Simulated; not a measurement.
Runs of the program on YNi2B2C. It takes space group I4/mmm (No. 139, tetragonal). Conventional cell: a = 3.549 Å, b = 3.549 Å, c = 10.373 Å, α = 90.00°, β = 90.00°, γ = 90.00°. Y (site symmetry 4/mmm) has 4 C at 2.51 Å as nearest neighbours. Ni (site symmetry -4m2) is surrounded by 4 B at 2.09 Å. Around C (site symmetry 4/mmm) lie 2 B at 1.49 Å. B (site symmetry 4mm) is surrounded by 1 C at 1.49 Å. The cell is a database's computed one.

```csv
task,level,U,cell,cutoff (eV),hubbard projectors,double counting,points for each segment of the path,gap on the mesh (eV),pressure (GPa),moment (μB),relaxed volume (Å³/atom)
relaxation of cell and atoms,PBEsol,-,relaxed,420,-,-,-,none,0.0,0.00,10.56
relaxation of cell and atoms,r2SCAN+U,"Ni d U = 1 eV, Y d U = 1 eV",relaxed,500,ortho-atomic (the default),fll (the default),-,none,0.0,0.00,(a)
relaxation of cell and atoms,r2SCAN,-,relaxed,500,-,-,-,none,0.0,0.00,10.74
band structure,PBEsol,-,as given,420,-,-,14,none,-5.6,0.00,-
```

Alike in all rows: potentials or basis built-in PAW; spin collinear, ferromagnetic start; k mesh 11 × 11 × 11; smearing fermi-dirac 0.05 eV.

Task: Estimate the missing entries.

Result: (a) 10.79.

Caveats: the PAW data sets come from PBE, with cores solved anew for the run's functional, which leaves a small shift of forces and pressure; the plane-wave basis is chosen anew once the cell has moved, so the energies of steps on either side of that aren't comparable (some runs); the magnetic or orbital state may not be the lowest (some runs); the U is typed as a test and isn't derived for this compound (some runs).

A k mesh can miss the band edges, and the runs leave out spin-orbit coupling on Y.

A gap of «none» marks a metal or a gap under the smearing width.

Not every run made on this cell is shown here.

Wall times with 6 atoms in the input: PBEsol band structure, 23 s; PBEsol cell relaxation, 70 s; r2SCAN cell relaxation, 6.1 min; r2SCAN+U cell relaxation, 9.6 min. They ran on 2 threads of Arm Neoverse V2 or Intel Xeon 6975P-C (Granite Rapids). Launch command: `dft run input.yaml --threads 2 --pin off --max-ram 5632MiB --backend cpu --events-out ev --progress --plain --runs-dir out`. This isn't a like-for-like benchmark. The hosts were shared, so the times are rough. The program was a development build.
